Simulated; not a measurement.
This input for LaRu₃Si₂ was spoiled on purpose:

```yaml
crystal:
  lattice:
    - [5.652831344826, 4.999998168837e-11, 0.0]
    - [-2.826415672456, 4.895495547903, 0.0]
    - [0.0, 0.0, 7.272498097]
  atoms:
    - { symbol: La, position: [0.0, 0.0, 0.0] }
    - { symbol: La, position: [0.0, 0.0, 0.5] }
    - { symbol: Si, position: [0.3333333333333, 0.6666666666667, 2.034234326126e-17] }
    - { symbol: Si, position: [0.6666666666667, 0.3333333333333, 0.5] }
    - { symbol: Si, position: [0.6666666666667, 0.3333333333333, -1.378080253535e-17] }
    - { symbol: Si, position: [0.3333333333333, 0.6666666666667, 0.5] }
    - { symbol: Ru, position: [0.4796221098, 1.0, 0.25] }
    - { symbol: Ru, position: [0.4796221098, 0.4796221098, 0.75] }
    - { symbol: Ru, position: [-3.425316535402e-17, 0.4796221098, 0.25] }
    - { symbol: Ru, position: [0.5203778902, -3.425316535402e-17, 0.75] }
    - { symbol: Ru, position: [0.5203778902, 0.5203778902, 0.25] }
    - { symbol: Ru, position: [1.0, 0.5203778902, 0.75] }
basis:
  ecutwfc: 420
  ecutrho_ratio: 4
kpoints:
  mp_grid: { grid: [6, 6, 4] }
hamiltonian:
  xc: pbe
scf:
  occupations: { method: fixed }
  max_iter: 60
output:
  forces: true
  stress: true
```

Launched as:
```sh
dft run input.yaml --threads 4 --pin off --max-ram 8192MiB --backend cpu --events-out ev --progress --plain --runs-dir out
```

What the program printed:

SCF trace (energy estimate counted from the last row):
| iteration | ΔE (eV) | density residual (eV) |
| --- | --- | --- |
| 1 | -0.009 | 4.17e-2 |
| 2 | -1.7e-03 | 7.37e-3 |
| 3 | -1.4e-04 | 3.92e-4 |
| 4 | -1.4e-04 | 3.74e-5 |
| 5 | 0.000 | 8.22e-6 |
| 6 | 0.000 | 1.82e-6 |
| 7 | 0.000 | 2.75e-7 |
| 8 | 0.000 | 1.93e-8 |

```
SCF 1 converged in 8 iterations: F = -50322.785795 eV  dr2 = 1.93e-8
SCF converged after 8 iterations
Free energy (F): -50322.785795 eV
E sigma→0 (E₀):  -50322.785795 eV
Fermi energy:    16.572710 eV
--- Forces (eV/Å), atoms counted from 1 ---
  atom   1  La     0.00000000     0.00000000     0.00000000
  atom   2  La     0.00000000     0.00000000     0.00000000
  atom   3  Si     0.00000000     0.00000000     0.00000000
  atom   4  Si     0.00000000     0.00000000     0.00000000
  atom   5  Si     0.00000000     0.00000000     0.00000000
  atom   6  Si     0.00000000     0.00000000     0.00000000
  atom   7  Ru     0.07170660     0.00000000     0.00000000
  atom   8  Ru     0.03585330     0.06209973     0.00000000
  atom   9  Ru    -0.03585330     0.06209973     0.00000000
  atom  10  Ru    -0.07170660     0.00000000     0.00000000
  atom  11  Ru    -0.03585330    -0.06209973     0.00000000
  atom  12  Ru     0.03585330    -0.06209973     0.00000000
--- Stress (GPa, compression-positive) ---
        0.924702       0.000000       0.000000
        0.000000       0.924702       0.000000
        0.000000       0.000000       0.046508
  P = ⅓ Tr σ = 0.6320 GPa (6.320 kbar)
```

Question: What is wrong with it?

Answer: Fixed occupations whatever the gap. Against the sound input: scf.occupations: {"method": "gaussian", "width": 0.05} → {"method": "fixed"} (the cap on iterations is only a precaution).

The run converged all the same; its warnings (band overlap at count, metallic iterate, unresolved pair at count) point to the fault. Its energy lies 31 meV/atom from the sound one. It ran for 12 s on 4 threads of AMD EPYC 7R43 64-Core Processor (Zen 3), with other jobs on the host, peak memory 0.86 GiB. The run before the change (PBE, 420 eV, 6×6×4 mesh) gave:

| run | P (GPa) | gap on the mesh (eV) | cell moment (μB) | largest force component (eV/Å) |
| --- | --- | --- | --- | --- |
| sound | 0.0 | metal | – | 0.000 |
| spoiled | 0.6 | metal | – | 0.072 |

The chain of runs began from a cell as deposited in COD, expanded in volume. The relaxation changed the space group from P63/m to P6_3/mcm (read at 0.02 Å), so the results may not describe the measured structure.
